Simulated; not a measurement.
# EuN: strain and displacement

```
Eu N
1.0
     0.00000    2.50700    2.50700
     2.50700    0.00000    2.50700
     2.50700    2.50700    0.00000
Eu N
1 1
Direct
  0.00000 0.00000 0.00000
  0.50000 0.50000 0.50000
```

Atom numbers follow the list: Eu1, N2.

The cell is COD entry 9008631, as deposited and not checked against the literature; nothing was relaxed.

Semilocal functionals without a Hubbard term describe localised f shells poorly; where the shell is localised, the real material differs.

Other magnetic orders may lie lower; this is the state that the run reached.

Spin–orbit coupling is left out, though it moves levels of the heavy atoms by tenths of an eV or more.

Level of theory: DFT, PBE, all-electron LAPW, scalar-relativistic.

Numerical set-up: a Γ-centred 11×11×11 k mesh, Fermi–Dirac smearing of 0.03 eV, basis error target 0.5 meV/atom, spin-polarised from start moments Eu1 7 μB.

The unchanged cell is at 2.21 GPa, so energy changes include a term −P ΔV where the volume moves.

In a metal, stresses and small energies carry noise from the k mesh.

x, y and z are the Cartesian axes of the cell as listed; fractional coordinates follow a strain, and an engineering shear is twice the off-diagonal strain component.

(1) With this change (x and y strained by -3 %, z held), what becomes of the energy and stress and moment?

(2) With this change (z strained by -4 % at fixed volume), what becomes of the energy and stress and moment?

(3) With this change (atom 2 (N) moved by (0.0462, 0.0462, 0.0462) Å), what becomes of the energy and stress and forces and moment?

(4) What force constant does this one finite step give for N2 along its displacement (all its periodic images move with it)?

Answers

(1) Energy change +43 meV/atom; stress change (xx, yy, zz, yz, xz, xy) 11.23, 11.23, 4.56, 0.00, 0.00, 0.00 GPa, compression positive; moment 6.00 → 6.00 μB.

(2) Energy change +20 meV/atom; stress change (xx, yy, zz, yz, xz, xy) -2.38, -2.38, 7.55, 0.00, 0.00, 0.00 GPa, compression positive; moment 6.00 → 6.00 μB.

(3) Energy change +3 meV/atom; stress change (xx, yy, zz, yz, xz, xy) 0.10, 0.10, 0.10, -0.03, -0.03, -0.03 GPa, compression positive; change of the force on N2 (-0.078, -0.078, -0.078) eV/Å; moment 6.00 → 6.00 μB.

(4) k = −ΔF·u/|u|² = 1.70 eV/Å², so the force pulls the atom back.

Cost: 4 timed runs behind this (inputs of 2 atoms) needed 74 s to 3.8 min of wall time each, on one thread of Arm Neoverse V1 or Arm Neoverse V2. Launch command: `dft run input.yaml --threads 1 --pin off --max-ram 3072MiB --backend cpu --events-out ev --progress --plain --runs-dir out`. The hosts were shared with other jobs. The program was a development build.
